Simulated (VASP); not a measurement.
Runs of VASP 6.6.1 on CsCaF3. The structure is cubic, space group Pm-3m (No. 221). Conventional cell: a = 4.494 Å, b = 4.494 Å, c = 4.494 Å, α = 90.00°, β = 90.00°, γ = 90.00°. Around Cs (site symmetry m-3m) lie 12 F at 3.18 Å. Ca (site symmetry m-3m) has 6 F at 2.25 Å as nearest neighbours. F (site symmetry 4/mmm) has 2 Ca at 2.25 Å as nearest neighbours. The cell comes from a database or a generator and needn't be the stable form of this composition.

| task | cell | cutoff (eV) | target pressure | gap on the mesh (eV) | pressure (GPa) |
| --- | --- | --- | --- | --- | --- |
| single point | Pm-3m, 18.15 Å³/atom | 520 | - | 7.07 | 0.1 |
| single point | Pm-3m, 16.79 Å³/atom | 520 | - | (a) | 5.2 |
| relaxation of cell and atoms | relaxed to 5 GPa | 600 | 5 GPa | 7.54 | 5.0 |
| relaxation of cell and atoms | relaxed | 600 | - | 7.07 | 0.0 |

Alike in all rows: level PBEsol; potentials or basis VASP PAW PBE potentials, release 64 (Cs_sv, Ca_sv, F); no spin polarisation; k mesh 6 × 6 × 6; smearing gaussian 0.02 eV.

**Question.** Estimate the missing entries.

**Answer.** (a) 7.56.

Caveats: the PAW data sets were made with another functional, which shifts forces and pressure a little; spin-orbit coupling is left out, which moves the levels of the heavy elements; the cell is relaxed towards a set pressure, so the enthalpy falls and the energy may rise (some runs).

A k mesh can miss the band edges, and the runs leave out spin-orbit coupling on Cs.

Wall-clock times with 5 atoms in the input: PBEsol single point (2 runs), 44 to 70 s each; PBEsol cell relaxation (2 runs), 80 s to 1.7 min each. They ran on one MPI rank of Intel Xeon Platinum 8375C (Ice Lake). Launch command: `mpirun -np 1 vasp_std > vasp.out`. This isn't a like-for-like benchmark. The hosts were shared, so the times are rough.
